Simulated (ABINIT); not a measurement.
# Cd2TeSe (P-4m2) in ABINIT: band structure with LDA

Aim: the band structure of Cd2TeSe with LDA.

Program: ABINIT 10.8.3 (patched build). These are calculated values, not measurements. Logs are shortened: lines on timing, memory, paths and dates and some standing lists are left out, and cuts for length are marked. The log counts tension as positive stress, the text compression.

## 1. The crystal as given

Symmetry: P-4m2, No. 115, tetragonal system. The conventional cell has a = 4.500 Å, b = 4.500 Å, c = 6.326 Å, α = 90.00°, β = 90.00°, γ = 90.00°. Around Te (site symmetry -4m2) lie 4 Cd at 2.82 Å. Around Cd (site symmetry 2mm) lie 2 Se at 2.69 Å and 2 Te at 2.82 Å. Se (site symmetry -4m2) has 4 Cd at 2.69 Å as nearest neighbours.

The cell comes from a database or a generator and needn't be the stable form of this composition.

## 2. Band structure, LDA

File run.abi:

```
ndtset 2

pp_dirpath "./"
pseudos "Te.LDA_PW-JTH.xml, Cd.LDA_PW-JTH.xml, Se.LDA_PW-JTH.xml"

acell 8.5034888073 8.5034888073 11.9552263583
rprim
     1.0000000000     0.0000000000     0.0000000000
     0.0000000000     1.0000000000     0.0000000000
     0.0000000000     0.0000000000     1.0000000000
ntypat 3
znucl 52 48 34
natom 4
typat 1 2 2 3
xred
     0.0000000000     0.0000000000     0.5000000000
     0.0000000000     0.5000000000     0.2323151000
     0.5000000000     0.0000000000     0.7676849000
     0.5000000000     0.5000000000     0.0000000000

ecut 22.0
pawecutdg 44.0

ixc 7

occopt 3
tsmear 0.05 eV

nstep 100

iomode 3
prtwf 0
prteig 0
prtebands 0
prtden1 1
prtvha1 1
prtvclmb1 1
prtpot1 1

kptopt1 1
ngkpt1 6 6 4
nshiftk1 1
shiftk1 0.0 0.0 0.0
nband1 22
tolvrs1 1.0e-9

iscf2 -2
getden2 1
nband2 28
nbdbuf2 4
tolwfr2 1.0e-11
kptopt2 -7
ndivsm2 5
prteig2 1
kptbounds2
     0.0000000000     0.0000000000     0.0000000000
     0.0000000000     0.5000000000     0.0000000000
     0.5000000000     0.5000000000     0.0000000000
     0.0000000000     0.0000000000     0.0000000000
     0.0000000000     0.0000000000     0.5000000000
     0.0000000000     0.5000000000     0.5000000000
     0.5000000000     0.5000000000     0.5000000000
     0.0000000000     0.0000000000     0.5000000000
```

Potentials or basis: JTH PAW LDA v2.0.

Launch:

```sh
$ abinit run.abi > log 2>&1
```

run.abo:

```text
.Version 10.8.3 of ABINIT
 DATASET    1 : space group P-4 m 2 (#115); Bravais tP (primitive tetrag.)
================================================================================
 Values of the parameters that define the memory need for DATASET  1.
     intxc =       0    ionmov =       0      iscf =      17    lmnmax =      18
     lnmax =       6     mgfft =      54  mpssoang =       3    mqgrid =    3570
     natom =       4  nloc_mem =       2    nspden =       1   nspinor =       1
    nsppol =       1      nsym =       8    n1xccc =       1    ntypat =       3
    occopt =       3   xclevel =       1
       mpw =        4285          nfft =       69984          nkpt =          30
 PAW method is used; the additional fine FFT grid is defined by:
   mgfftf=        72    nfftf =    209952
================================================================================
================================================================================

 DATASET    2 : space group P-4 m 2 (#115); Bravais tP (primitive tetrag.)
================================================================================
 Values of the parameters that define the memory need for DATASET  2.
     intxc =       0    ionmov =       0      iscf =      -2    lmnmax =      18
     lnmax =       6     mgfft =      54  mpssoang =       3    mqgrid =    3570
     natom =       4  nloc_mem =       2    nspden =       1   nspinor =       1
    nsppol =       1      nsym =       8    n1xccc =       1    ntypat =       3
    occopt =       3   xclevel =       1
       mpw =        4302          nfft =       69984          nkpt =          54
 PAW method is used; the additional fine FFT grid is defined by:
   mgfftf=        72    nfftf =    209952
================================================================================
================================================================================

--------------------------------------------------------------------------------
------------- Echo of variables that govern the present computation ------------
--------------------------------------------------------------------------------
 -outvars: echo values of preprocessed input variables --------
            acell      8.5034888073E+00  8.5034888073E+00  1.1955226358E+01 Bohr
              amu      1.27600000E+02  1.12411000E+02  7.89600000E+01
             ecut      2.20000000E+01 Hartree
           getden1          0
           getden2          1
             iscf1         17
             iscf2         -2
                       outvar_i_n : Printing only first  50 k-points.
              ixc           7
           jdtset        1    2
                       outvar_i_n : Printing only first  50 k-points.
           kptopt1          1
           kptopt2         -7
         kptrlatt        6    0    0      0    6    0      0    0    4
          kptrlen1     4.78209054E+01
          kptrlen2     3.00000000E+01
            natom           4
            nband1         22
            nband2         28
           nbdbuf1          0
           nbdbuf2          4
           ndtset           2
           ndivsm1          0
           ndivsm2          5
            ngfft          36      36      54
          ngfftdg          54      54      72
             nkpt1         30
             nkpt2         54
            nstep         100
             nsym           8
           ntypat           3
           occopt           3
        pawecutdg      4.40000000E+01 Hartree
        prtebands           0
           prteig1          0
           prteig2          1
           prtpot1          1
           prtpot2          0
         prtvclmb1          1
         prtvclmb2          0
           prtvha1          1
           prtvha2          0
            prtwf           0
           shiftk1     0.00000000E+00  0.00000000E+00  0.00000000E+00
           shiftk2     5.00000000E-01  5.00000000E-01  5.00000000E-01
          spgroup         115
           tolvrs1     1.00000000E-09
           tolvrs2     0.00000000E+00
[... 301 lines left out ...]
 -5.0062E-01 -4.3726E-01 -3.3797E-01 -3.3797E-01 -3.3773E-01 -3.3209E-01
 -3.3089E-01 -3.3089E-01 -3.2752E-01 -3.2743E-01 -3.2564E-01 -3.1310E-01
 -1.9485E-01 -1.1206E-01 -1.1206E-01 -4.4246E-02 -4.1748E-02 -4.1748E-02
 -3.4728E-02  6.0142E-02  6.5607E-02  1.4540E-01  1.4595E-01  1.4595E-01
  2.5725E-01  2.7207E-01  2.9670E-01  2.9670E-01
 Non-SCF case, kpt    2 (  0.00000  0.07143  0.00000), residuals and eigenvalues=
[... 515 lines left out ...]
 -3.3174E-01 -3.3169E-01 -3.2772E-01 -3.2691E-01 -3.2619E-01 -3.2593E-01
 -1.5151E-01 -1.3652E-01 -9.6318E-02 -9.2116E-02 -7.0965E-02 -6.7084E-02
  6.0980E-02  6.4728E-02  8.9325E-02  9.6178E-02  1.8698E-01  1.9480E-01
  2.0453E-01  2.1728E-01  2.3517E-01  2.3596E-01
 Non-SCF case, kpt   54 (  0.00000  0.00000  0.50000), residuals and eigenvalues=
  6.58E-12  6.85E-12  4.84E-12  5.81E-12  4.68E-12  8.68E-12  9.16E-12  6.07E-12
  4.83E-12  7.05E-12  9.57E-12  7.16E-12  8.90E-12  9.58E-12  8.29E-12  6.41E-12
  5.98E-12  8.39E-12  3.16E-12  6.26E-12  3.67E-12  7.47E-12  6.53E-12  9.87E-12
  4.36E-11  1.59E-10  1.32E-08  8.58E-10
 -4.9949E-01 -4.3813E-01 -3.3538E-01 -3.3538E-01 -3.3391E-01 -3.3391E-01
 -3.3237E-01 -3.3225E-01 -3.2797E-01 -3.2691E-01 -3.2617E-01 -3.2611E-01
 -1.4854E-01 -1.3357E-01 -9.4512E-02 -9.4512E-02 -6.8260E-02 -6.8260E-02
  6.0168E-02  6.3704E-02  8.4672E-02  9.1957E-02  1.9839E-01  1.9839E-01
  2.1728E-01  2.1953E-01  2.1953E-01  2.2281E-01

--- !ResultsGS
iteration_state: {dtset: 2, }
comment   : Summary of ground state results
lattice_vectors:
- [  8.5034888,   0.0000000,   0.0000000, ]
- [  0.0000000,   8.5034888,   0.0000000, ]
- [  0.0000000,   0.0000000,  11.9552264, ]
lattice_lengths: [   8.50349,    8.50349,   11.95523, ]
lattice_angles: [ 90.000,  90.000,  90.000, ] # degrees, (23, 13, 12)
lattice_volume:   8.6447431E+02
convergence: {deltae:  0.000E+00, res2:  0.000E+00, residm:  9.998E-12, diffor:  0.000E+00, }
etotal    :  -1.13524926E+02
entropy   :   0.00000000E+00
fermie    :  -3.69019368E-02
cartesian_stress_tensor: null
pressure_GPa: null
xred      :
- [  0.0000E+00,   0.0000E+00,   5.0000E-01, Te]
- [  0.0000E+00,   5.0000E-01,   2.3232E-01, Cd]
- [  5.0000E-01,   0.0000E+00,   7.6768E-01, Cd]
- [  5.0000E-01,   5.0000E-01,   0.0000E+00, Se]
cartesian_forces: null
force_length_stats: {min: null, max: null, mean: null, }
...

 Integrated electronic density in atomic spheres:
 ------------------------------------------------
 Atom  Sphere_radius  Integrated_density
    1        2.31107          3.17889852
    2        2.50234         10.43853612
    3        2.50234         10.43853612
    4        2.21132          3.92511183

================================================================================

 ----iterations are completed or convergence reached----

 Mean square residual over all n,k,spin=   72.724E-13; max=  99.979E-13
 reduced coordinates (array xred) for    4 atoms
       0.000000000000      0.000000000000      0.500000000000
       0.000000000000      0.500000000000      0.232315100000
       0.500000000000      0.000000000000      0.767684900000
       0.500000000000      0.500000000000      0.000000000000

 cartesian coordinates (angstrom) at end:
    1      0.00000000000000     0.00000000000000     3.16321666785365
    2      0.00000000000000     2.24992624346957     1.46972599302817
    3      2.24992624346957     0.00000000000000     4.85670734267912
    4      2.24992624346957     2.24992624346957     0.00000000000000
 length scales=  8.503488807300  8.503488807300 11.955226358300 bohr
              =  4.499852486939  4.499852486939  6.326433335707 angstroms
 Eigenvalues (hartree) for nkpt=  54  k points:
 kpt#   1, nband= 28, wtk=  1.00000, kpt=  0.0000  0.0000  0.0000 (reduced coord)
  -0.50062   -0.43726   -0.33797   -0.33797   -0.33773   -0.33209   -0.33089   -0.33089
  -0.32752   -0.32743   -0.32564   -0.31310   -0.19485   -0.11206   -0.11206   -0.04425
  -0.04175   -0.04175   -0.03473    0.06014    0.06561    0.14540    0.14595    0.14595
   0.25725    0.27207    0.29670    0.29670
 kpt#   2, nband= 28, wtk=  1.00000, kpt=  0.0000  0.0714  0.0000 (reduced coord)
  -0.50038   -0.43705   -0.33789   -0.33766   -0.33758   -0.33220   -0.33099   -0.33079
  -0.32749   -0.32745   -0.32572   -0.31277   -0.19453   -0.11586   -0.11112   -0.06094
  -0.04651   -0.04217   -0.01711    0.06316    0.07116    0.14275    0.14699    0.14863
   0.26413    0.26694    0.28924    0.29111
 kpt#   3, nband= 28, wtk=  1.00000, kpt=  0.0000  0.1429  0.0000 (reduced coord)
  -0.49971   -0.43647   -0.33764   -0.33716   -0.33669   -0.33253   -0.33128   -0.33041
  -0.32751   -0.32742   -0.32593   -0.31196   -0.19369   -0.12466   -0.10840   -0.08398
  -0.05314   -0.04347    0.00191    0.06664    0.08963    0.13696    0.15007    0.15712
   0.25261    0.27279    0.27452    0.28598
 kpt#   4, nband= 28, wtk=  1.00000, kpt=  0.0000  0.2143  0.0000 (reduced coord)
  -0.49874   -0.43561   -0.33726   -0.33658   -0.33498   -0.33298   -0.33175   -0.32977
[... 239 lines left out ...]
  -0.49876   -0.43711   -0.33574   -0.33553   -0.33431   -0.33424   -0.33061   -0.33041
  -0.32699   -0.32698   -0.32608   -0.32530   -0.15866   -0.14398   -0.10164   -0.08818
  -0.07658   -0.06442    0.06260    0.06728    0.10231    0.10831    0.17133    0.18291
   0.19869    0.21336    0.24956    0.25349
 kpt#  53, nband= 28, wtk=  1.00000, kpt=  0.0500  0.0500  0.5000 (reduced coord)
  -0.49930   -0.43787   -0.33552   -0.33544   -0.33414   -0.33403   -0.33174   -0.33169
  -0.32772   -0.32691   -0.32619   -0.32593   -0.15151   -0.13652   -0.09632   -0.09212
  -0.07096   -0.06708    0.06098    0.06473    0.08932    0.09618    0.18698    0.19480
   0.20453    0.21728    0.23517    0.23596
 kpt#  54, nband= 28, wtk=  1.00000, kpt=  0.0000  0.0000  0.5000 (reduced coord)
  -0.49949   -0.43813   -0.33538   -0.33538   -0.33391   -0.33391   -0.33237   -0.33225
  -0.32797   -0.32691   -0.32617   -0.32611   -0.14854   -0.13357   -0.09451   -0.09451
  -0.06826   -0.06826    0.06017    0.06370    0.08467    0.09196    0.19839    0.19839
   0.21728    0.21953    0.21953    0.22281

== END DATASET(S) ==============================================================
================================================================================

 -outvars: echo values of variables after computation  --------
            acell      8.5034888073E+00  8.5034888073E+00  1.1955226358E+01 Bohr
           etotal1    -1.1352492575E+02
            fcart1    -0.0000000000E+00 -0.0000000000E+00 -3.9590763817E-31
                      -0.0000000000E+00 -0.0000000000E+00  4.8936540087E-04
                      -0.0000000000E+00 -0.0000000000E+00 -4.8936540087E-04
                      -0.0000000000E+00 -0.0000000000E+00 -3.9590763817E-31
           strten1     9.9919585872E-05  9.9919585872E-05  9.8457312888E-05
                       0.0000000000E+00  0.0000000000E+00  0.0000000000E+00
           xangst      0.0000000000E+00  0.0000000000E+00  3.1632166679E+00
                       0.0000000000E+00  2.2499262435E+00  1.4697259930E+00
                       2.2499262435E+00  0.0000000000E+00  4.8567073427E+00
                       2.2499262435E+00  2.2499262435E+00  0.0000000000E+00
             xred      0.0000000000E+00  0.0000000000E+00  5.0000000000E-01
                       0.0000000000E+00  5.0000000000E-01  2.3231510000E-01
                       5.0000000000E-01  0.0000000000E+00  7.6768490000E-01
                       5.0000000000E-01  5.0000000000E-01  0.0000000000E+00
 Calculation completed.
```

Run time: 8.8 min. Hardware: 1 thread of Arm Neoverse V1, shared host; peak memory 0.2 GiB.

Results:

```
Free energy                                           : -3089.1706 eV
Pressure                                              : -2.9 GPa
Largest force                                         : 0.025 eV/Å
Band gap on the k mesh                                : 0.19 eV, direct
Band gap along the path                               : 0.19 eV, direct
Valence electrons inside the program's atomic spheres : Te 3.18; Cd 10.44; Se 3.93
```

Forces in eV/Å, atoms in the order of the input:
```
Te   0.000  0.000  0.000
Cd   0.000  0.000  0.025
Cd   0.000  0.000 -0.025
Se   0.000  0.000  0.000
```

Levels at the corners of the path, in eV from the valence-band top:
| point | band 14 | band 15 | band 16 | band 17 | band 18 | band 19 | band 20 | band 21 | band 22 | band 23 |
| --- | --- | --- | --- | --- | --- | --- | --- | --- | --- | --- |
| Γ | -1.91 | -1.91 | -0.07 | 0.00 | 0.00 | 0.19 | 2.77 | 2.92 | 5.09 | 5.11 |
| X | -3.65 | -2.08 | -2.06 | -1.19 | -0.45 | 2.83 | 3.41 | 4.88 | 5.13 | 5.86 |
| M | -4.22 | -2.01 | -1.81 | -1.81 | -1.64 | 2.59 | 2.76 | 2.96 | 2.96 | 7.98 |
| Γ | -1.91 | -1.91 | -0.07 | 0.00 | 0.00 | 0.19 | 2.77 | 2.92 | 5.09 | 5.11 |
| Z | -2.50 | -1.44 | -1.44 | -0.72 | -0.72 | 2.77 | 2.87 | 3.44 | 3.64 | 6.53 |
| R | -4.26 | -1.17 | -0.82 | -0.75 | -0.41 | 1.41 | 2.17 | 5.50 | 5.62 | 5.68 |
| A | -4.11 | -2.27 | -2.24 | -2.24 | -2.09 | 4.23 | 4.23 | 4.55 | 4.97 | 5.68 |
| Z | -2.50 | -1.44 | -1.44 | -0.72 | -0.72 | 2.77 | 2.87 | 3.44 | 3.64 | 6.53 |

Caveat: spin-orbit coupling is left out, which moves the levels of the heavy elements.
